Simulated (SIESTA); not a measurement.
The system is ReSe2.

```xyz
12
Lattice="6.6065 0.0000 0.0000 -3.2505 5.8811 0.0000 -1.7332 -1.2021 6.3880" Properties=species:S:1:pos:R:3 pbc="T T T"
Re   -1.4743    3.4930    3.2304
Re    3.0970    1.1860    3.1576
Re    1.4531    3.4964    3.2342
Re    0.1697    1.1826    3.1537
Se   -3.2875    4.8131    1.8595
Se    4.9103   -0.1341    4.5284
Se   -3.3100    2.8169    4.9698
Se    4.9327    1.8621    1.4181
Se   -0.0416    2.8296    4.9647
Se    1.6643    1.8494    1.4232
Se    0.0158    4.8131    1.8595
Se    1.6070   -0.1341    4.5284
```

Program: SIESTA 5.4.2. Alike in all runs: task band structure; cell as given; smearing fermi-dirac 0.05 eV; grid cutoff 800 Ry.

**Question.** Order these runs on this cell by their pressure, lowest first.
A. level PBE; potentials or basis PseudoDojo 0.4 standard (PBE files), TZTP (energy shift 0.05 Ry); spin off; k mesh 5 × 5 × 4; energy shift 0.05 Ry
B. level PBEsol; potentials or basis PseudoDojo 0.4 standard (PBEsol files, fully relativistic), TZP (energy shift 0.002 Ry); spin non-collinear, zero start, SOC; k mesh 4 × 4 × 3; energy shift 0.002 Ry
C. level vdW-DF-C09; potentials or basis PseudoDojo 0.4 standard (PBE files), DZP (energy shift 0.002 Ry); spin off; k mesh 5 × 5 × 4; energy shift 0.002 Ry
D. level PBE; potentials or basis the unnamed code (PBE files), DZP (energy shift 0.002 Ry); spin off; k mesh 5 × 5 × 4; energy shift 0.002 Ry

**Answer.** A (-6.4 GPa), B (7.4 GPa), C (11.8 GPa), D (16.2 GPa).

Caveats: semicore shells carry a single zeta, which can move pressures by several GPa and volumes by a few percent; the basis of atomic orbitals isn't converged, which shifts pressures, moduli and gaps; so large a pressure means that the cell lies far from this level's equilibrium, or that cutoff or potentials fall short (some runs); the potentials were made for another functional, which shifts forces and pressure (some runs).

Wall times with 12 atoms in the input: PBE band structure (2 runs), 3.2 to 4.2 min each; vdW-DF-C09 band structure, 6.4 min; PBEsol band structure with spin-orbit coupling, 14 min. They ran on one thread of various Arm Neoverse and Intel Xeon processors. The times give a sense of scale, and aren't a controlled comparison. The hosts were shared with other jobs, which can slow a run.
